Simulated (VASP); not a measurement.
# Ca3BiN (Pm-3m) in VASP: single point with PBE

Aim: the single point of Ca3BiN with PBE.

All numbers are computed with VASP 6.6.1; they aren't measurements. Logs are shortened: lines on timing, memory, paths and dates and some standing lists are left out, and cuts for length are marked.

## Step 1: Starting point

Symmetry: Pm-3m, No. 221, cubic system. The conventional cell has a = 4.888 Å, b = 4.888 Å, c = 4.888 Å, α = 90.00°, β = 90.00°, γ = 90.00°. Ca (site symmetry 4/mmm) is surrounded by 2 N at 2.44 Å. Bi (site symmetry m-3m) is surrounded by 12 Ca at 3.46 Å. Around N (site symmetry m-3m) lie 6 Ca at 2.44 Å.

## Step 2: Single point, PBE

Contents of INCAR:

```
SYSTEM = Ca3BiN
ALGO = Normal
EDIFF = 1E-6
ENCUT = 520
GGA = PE
ISIF = 2
ISMEAR = 0
LASPH = .TRUE.
LCHARG = .TRUE.
LELF = .TRUE.
LREAL = .FALSE.
LVHAR = .TRUE.
LWAVE = .FALSE.
NBANDS = 33
NELM = 100
PREC = Accurate
SIGMA = 0.1
```

Contents of KPOINTS:

```
k-points
0
G
  4 4 4
  0 0 0
```

Contents of POSCAR:

```
Ca3BiN
1.0
    4.8884000000      0.0000000000      0.0000000000
    0.0000000000      4.8884000000      0.0000000000
    0.0000000000      0.0000000000      4.8884000000
Ca Bi N
3 1 1
Direct
    0.0000000000      0.5000000000      0.5000000000
    0.5000000000      0.0000000000      0.5000000000
    0.5000000000      0.5000000000      0.0000000000
    0.0000000000      0.0000000000      0.0000000000
    0.5000000000      0.5000000000      0.5000000000
```

Potentials or basis: VASP PAW PBE potentials, release 64 (Ca_sv, Bi_d, N).

Run with:

```console
> cat potpaw_PBE.64/Ca_sv/POTCAR potpaw_PBE.64/Bi_d/POTCAR potpaw_PBE.64/N/POTCAR > POTCAR
> mpirun -np 1 vasp_std > vasp.out
```

OUTCAR:

```text
SYSTEM = Ca3BiN
   EDIFF = 1E-6
   ENCUT = 520
   GGA = PE
   ISIF = 2
   ISMEAR = 0
   LASPH = .TRUE.
   LREAL = .FALSE.
   NELM = 100
   PREC = Accurate

 ion  position               nearest neighbor table
   1  0.000  0.500  0.500-   5 2.44   5 2.44   4 3.46   4 3.46   4 3.46   4 3.46
   2  0.500  0.000  0.500-   5 2.44   5 2.44   4 3.46   4 3.46   4 3.46   4 3.46
   3  0.500  0.500  0.000-   5 2.44   5 2.44   4 3.46   4 3.46   4 3.46   4 3.46
   4  0.000  0.000  0.000-   1 3.46   2 3.46   3 3.46   1 3.46   2 3.46   1 3.46   3 3.46   1 3.46
                             2 3.46   3 3.46   2 3.46   3 3.46
   5  0.500  0.500  0.500-   1 2.44   2 2.44   3 2.44   3 2.44   2 2.44   1 2.44

  LATTYP: Found a simple cubic cell.
 ALAT       =     4.8884000000

  Lattice vectors:

 A1 = (   4.8884000000,   0.0000000000,   0.0000000000)
 A2 = (   0.0000000000,   4.8884000000,   0.0000000000)
 A3 = (   0.0000000000,   0.0000000000,   4.8884000000)

Analysis of symmetry for initial positions (statically):
=====================================================================
 Subroutine PRICEL returns:
 Original cell was already a primitive cell.

 Routine SETGRP: Setting up the symmetry group for a
 simple cubic supercell.

 Subroutine GETGRP returns: Found 48 space group operations
 (whereof 48 operations were pure point group operations)
 out of a pool of 48 trial point group operations.

The static configuration has the point symmetry O_h .

Analysis of symmetry for dynamics (positions and initial velocities):
=====================================================================
 Subroutine PRICEL returns:
 Original cell was already a primitive cell.

 Routine SETGRP: Setting up the symmetry group for a
 simple cubic supercell.

 Subroutine GETGRP returns: Found 48 space group operations
 (whereof 48 operations were pure point group operations)
 out of a pool of 48 trial point group operations.

The dynamic configuration has the point symmetry O_h .

 Subroutine INISYM returns: Found 48 space group operations
 (whereof 48 operations are pure point group operations),
 and found     1 'primitive' translations

----------------------------------------------------------------------------------------

                                     Primitive cell

  volume of cell :     116.8154

  direct lattice vectors                    reciprocal lattice vectors
     4.888400000  0.000000000  0.000000000     0.204565911  0.000000000  0.000000000
     0.000000000  4.888400000  0.000000000     0.000000000  0.204565911  0.000000000
     0.000000000  0.000000000  4.888400000     0.000000000  0.000000000  0.204565911

  length of vectors
     4.888400000  4.888400000  4.888400000     0.204565911  0.204565911  0.204565911

  position of ions in fractional coordinates (direct lattice)
     0.000000000  0.500000000  0.500000000
     0.500000000  0.000000000  0.500000000
     0.500000000  0.500000000  0.000000000
     0.000000000  0.000000000  0.000000000
     0.500000000  0.500000000  0.500000000

  ion indices of the primitive-cell ions
   primitive index   ion index
                 1           1
                 2           2
                 3           3
                 4           4
                 5           5

----------------------------------------------------------------------------------------

 KPOINTS: k-points

Automatic generation of k-mesh.
 Grid dimensions read from file:
 generate k-points for:    4    4    4

 Generating k-lattice:

  Cartesian coordinates                     Fractional coordinates (reciprocal lattice)
     0.051141478  0.000000000  0.000000000     0.250000000  0.000000000  0.000000000
     0.000000000  0.051141478  0.000000000     0.000000000  0.250000000  0.000000000
     0.000000000  0.000000000  0.051141478     0.000000000  0.000000000  0.250000000

  Length of vectors
     0.051141478  0.051141478  0.051141478

  Shift w.r.t. Gamma in fractional coordinates (k-lattice)
     0.000000000  0.000000000  0.000000000

 Subroutine IBZKPT returns following result:
 ===========================================

 Found     10 irreducible k-points:

 Following reciprocal coordinates:
            Coordinates               Weight
  0.000000  0.000000  0.000000      1.000000
  0.250000  0.000000  0.000000      6.000000
  0.500000  0.000000  0.000000      3.000000
  0.250000  0.250000  0.000000     12.000000
  0.500000  0.250000  0.000000     12.000000
  0.500000  0.500000  0.000000      3.000000
  0.250000  0.250000  0.250000      8.000000
  0.500000  0.250000  0.250000     12.000000
  0.500000  0.500000  0.250000      6.000000
  0.500000  0.500000  0.500000      1.000000
   k-points           NKPTS =     10   k-points in BZ     NKDIM =     10   number of bands    NBANDS=     33
   number of dos      NEDOS =    301   number of ions     NIONS =      5
   total plane-waves  NPLWV =  46656
   dimension x,y,z NGX =    36 NGY =   36 NGZ =   36
   dimension x,y,z NGXF=    72 NGYF=   72 NGZF=   72
   ions per type =               3   1   1
   NGX,Y,Z   is equivalent  to a cutoff of  12.24, 12.24, 12.24 a.u.
   NGXF,Y,Z  is equivalent  to a cutoff of  24.49, 24.49, 24.49 a.u.
 SYSTEM =  Ca3BiN
   PREC   = accura    normal or accurate (medium, high low for compatibility)
   ISTART =      0    job   : 0-new  1-cont  2-samecut
   ICHARG =      2    charge: 1-file 2-atom 10-const
   ISPIN  =      1    spin polarized calculation?
   LNONCOLLINEAR =      F non collinear calculations
   LSORBIT =      F    spin-orbit coupling
   LASPH  =      T    aspherical Exc in radial PAW
   ENCUT  =  520.0 eV  38.22 Ry    6.18 a.u.   9.09  9.09  9.09*2*pi/ulx,y,z
   NELM   =    100;   NELMIN=  2; NELMDL= -5     # of ELM steps
   EDIFF  = 0.1E-05   stopping-criterion for ELM
   LREAL  =      F    real-space projection
   EDIFFG = 0.1E-04   stopping-criterion for IOM
   NSW    =      0    number of steps for IOM
   IBRION =     -1    ionic relax: 0-MD 1-quasi-New 2-CG
   NFREE  =      0    steps in history (QN), initial steepest desc. (CG)
   ISIF   =      2    stress and relaxation
   ISYM   =      2    0-nonsym 1-usesym 2-fastsym
   POTIM  = 0.5000    time-step for ionic-motion
   TEBEG  =    0.0;   TEEND  =   0.0 temperature during run
   PSTRESS=    0.0 pullay stress
   NELECT =      50.0000    total number of electrons
   NUPDOWN=      -1.0000    fix difference up-down
   EMIN   =  10.00;   EMAX   =-10.00  energy-range for DOS
   EFERMI =   0.00;   METHOD = LEGACY
   ISMEAR =     0;   SIGMA  =   0.10  broadening in eV -4-tet -1-fermi 0-gaus
   EFERMI_NEDOS =   21; number of points for ismear=-14 and -15
   IALGO  =     38    algorithm
   IMIX   =      4    mixing-type and parameters
     AMIX     =   0.40;   BMIX     =  1.00
     AMIX_MAG =   1.60;   BMIX_MAG =  1.00
  volume/ion in A,a.u.               =      23.36       157.66
  Fermi-wavevector in a.u.,A,eV,Ry     =   1.233762  2.331472 20.710366  1.522169
  Thomas-Fermi vector in A             =   2.368479
   LORBIT       =      0    0 simple, 1 ext, 2 COOP (PROOUT), +10 PAW based schemes
   GGA     = PE    functional components
   LHFCALC =     F    Hartree Fock is set to
   AEXX    =    0.0000 exact exchange contribution
   IVDW    =     0    specifies the selected vdW correction
   LEPSILON=     F    determine dielectric tensor
   LRPA    =     F    only Hartree local field effects (RPA)
 non-spin polarized calculation
 Gauss-broadening in eV      SIGMA  =   0.10
  energy-cutoff  :      520.00
  volume of cell :      116.82
 maximum number of plane-waves:      3178
   NGX = 19   NGY = 19   NGZ = 19

 number of electron      50.0000010 magnetization

 Free energy of the ion-electron system (eV)
  ---------------------------------------------------
  ext. energy  EPLUGINS =         0.00000000
  ---------------------------------------------------
  free energy    TOTEN  =       -23.10930796 eV

  energy without entropy =      -23.10914369  energy(sigma->0) =      -23.10922583

 E-fermi :   4.9424     XC(G=0):  -9.6425

 val. band max:        4.7566286563   @ k =   0.0000   0.0000   0.0000
 cond. band min:       5.1181250162   @ k =   0.0000   0.0000   0.0000
 fundamental gap:      0.3614963599
 Fermi energy:         4.9423647555

 k-point     1 :       0.0000    0.0000    0.0000
  band No.  band energies     occupation
      1     -35.8030      2.00000
      2     -35.7302      2.00000
      3     -35.7302      2.00000
      4     -17.1413      2.00000
      5     -17.1413      2.00000
      6     -17.1413      2.00000
[... 25 lines left out ...]
     32       8.9057      0.00000
     33       8.9057      0.00000

 k-point     2 :       0.2500    0.0000    0.0000
  band No.  band energies     occupation
      1     -35.7937      2.00000
      2     -35.7394      2.00000
      3     -35.7301      2.00000
      4     -17.1796      2.00000
      5     -17.1796      2.00000
      6     -17.1584      2.00000
[... 25 lines left out ...]
     32       8.4770      0.00000
     33       9.1855      0.00000

 k-point     3 :       0.5000    0.0000    0.0000
  band No.  band energies     occupation
      1     -35.7786      2.00000
      2     -35.7542      2.00000
      3     -35.7300      2.00000
      4     -17.2067      2.00000
      5     -17.2067      2.00000
      6     -17.1775      2.00000
[... 25 lines left out ...]
     32       8.6228      0.00000
     33       8.7915      0.00000

 k-point     4 :       0.2500    0.2500    0.0000
  band No.  band energies     occupation
      1     -35.7854      2.00000
      2     -35.7421      2.00000
      3     -35.7353      2.00000
      4     -17.1877      2.00000
      5     -17.1805      2.00000
      6     -17.1703      2.00000
[... 25 lines left out ...]
     32       8.7624      0.00000
     33       8.9012      0.00000

 k-point     5 :       0.5000    0.2500    0.0000
  band No.  band energies     occupation
      1     -35.7714      2.00000
      2     -35.7540      2.00000
      3     -35.7370      2.00000
      4     -17.2016      2.00000
      5     -17.1814      2.00000
      6     -17.1798      2.00000
[... 25 lines left out ...]
     32       8.8782      0.00000
     33       9.2266      0.00000

 k-point     6 :       0.5000    0.5000    0.0000
  band No.  band energies     occupation
      1     -35.7542      2.00000
      2     -35.7539      2.00000
      3     -35.7539      2.00000
      4     -17.1966      2.00000
      5     -17.1966      2.00000
      6     -17.1934      2.00000
[... 25 lines left out ...]
     32       8.6764      0.00000
     33       8.8027      0.00000

 k-point     7 :       0.2500    0.2500    0.2500
  band No.  band energies     occupation
      1     -35.7784      2.00000
      2     -35.7420      2.00000
      3     -35.7420      2.00000
      4     -17.1980      2.00000
      5     -17.1820      2.00000
      6     -17.1820      2.00000
[... 25 lines left out ...]
     32       8.9669      0.00000
     33       8.9829      0.00000

 k-point     8 :       0.5000    0.2500    0.2500
  band No.  band energies     occupation
      1     -35.7662      2.00000
      2     -35.7539      2.00000
      3     -35.7419      2.00000
      4     -17.1904      2.00000
      5     -17.1845      2.00000
      6     -17.1687      2.00000
[... 25 lines left out ...]
     32       8.7264      0.00000
     33       9.0200      0.00000

 k-point     9 :       0.5000    0.5000    0.2500
  band No.  band energies     occupation
      1     -35.7539      2.00000
      2     -35.7538      2.00000
      3     -35.7538      2.00000
      4     -17.1775      2.00000
      5     -17.1775      2.00000
      6     -17.1684      2.00000
[... 25 lines left out ...]
     32       8.3172      0.00000
     33       8.8638      0.00000

 k-point    10 :       0.5000    0.5000    0.5000
  band No.  band energies     occupation
      1     -35.7537      2.00000
      2     -35.7537      2.00000
      3     -35.7537      2.00000
      4     -17.1425      2.00000
      5     -17.1425      2.00000
      6     -17.1425      2.00000
[... 25 lines left out ...]
     32       8.0493      0.00000
     33       9.2926      0.00000

------------------------ aborting loop because EDIFF is reached ----------------------------------------

  FORCE on cell =-STRESS in cart. coord.  units (eV):
  Direction    XX          YY          ZZ          XY          YZ          ZX
  --------------------------------------------------------------------------------------
  -------------------------------------------------------------------------------------
  Total        0.7206437      0.7206437      0.7206437     -0.0000000     -0.0000000     -0.0000000
  in kB        9.8839604      9.8839604      9.8839604     -0.0000000     -0.0000000     -0.0000000
  external PRESSURE =       9.8839604 kB  Pullay stress =       0.0000000 kB

 VOLUME and BASIS-vectors are now :
 -----------------------------------------------------------------------------
  energy-cutoff  :      520.00
  volume of cell :      116.82
      direct lattice vectors                 reciprocal lattice vectors
     4.888400000  0.000000000  0.000000000     0.204565911  0.000000000  0.000000000
     0.000000000  4.888400000  0.000000000     0.000000000  0.204565911  0.000000000
     0.000000000  0.000000000  4.888400000     0.000000000  0.000000000  0.204565911

 POSITION                                       TOTAL-FORCE (eV/Angst)
 -----------------------------------------------------------------------------------
      0.00000      2.44420      2.44420         0.000000      0.000000      0.000000
      2.44420      0.00000      2.44420         0.000000      0.000000      0.000000
      2.44420      2.44420      0.00000         0.000000      0.000000      0.000000
      0.00000      0.00000      0.00000         0.000000      0.000000      0.000000
      2.44420      2.44420      2.44420         0.000000      0.000000      0.000000
 -----------------------------------------------------------------------------------
    total drift:                                0.000000      0.000000      0.000000

  FREE ENERGIE OF THE ION-ELECTRON SYSTEM (eV)
  ---------------------------------------------------
  free  energy   TOTEN  =       -23.1093079577 eV

  energy  without entropy=      -23.1091436933  energy(sigma->0) =      -23.10922583
```

Run time: 37 s. Hardware: 1 thread of Intel Xeon Platinum 8488C (Sapphire Rapids), shared host; peak memory 0.22 GiB.

What came out:

- Free energy: -23.1093 eV
- Pressure: 1.0 GPa
- Band gap on the k mesh: 0.36 eV, direct

Levels at points of the mesh, in eV from the valence-band top:
```tsv
k point	band 21	band 22	band 23	band 24	band 25	band 26	band 27	band 28	band 29	band 30
(0.00, 0.00, 0.00)	-1.51	-1.51	0.00	0.00	0.00	0.36	0.36	0.97	1.51	1.51
(0.50, 0.00, 0.00)	-2.15	-1.29	-1.29	-1.23	-1.23	1.40	1.98	2.02	2.81	3.21
(0.50, 0.50, 0.00)	-3.37	-1.57	-1.57	-1.46	-1.42	2.08	2.68	2.68	2.89	2.89
(0.50, 0.50, 0.50)	-2.72	-2.72	-2.10	-2.10	-2.10	1.99	1.99	1.99	3.24	3.29
```

Caveat: spin-orbit coupling is left out, which as a rule narrows the gap of such compounds by several tenths of an eV. A k mesh can miss the band edges.
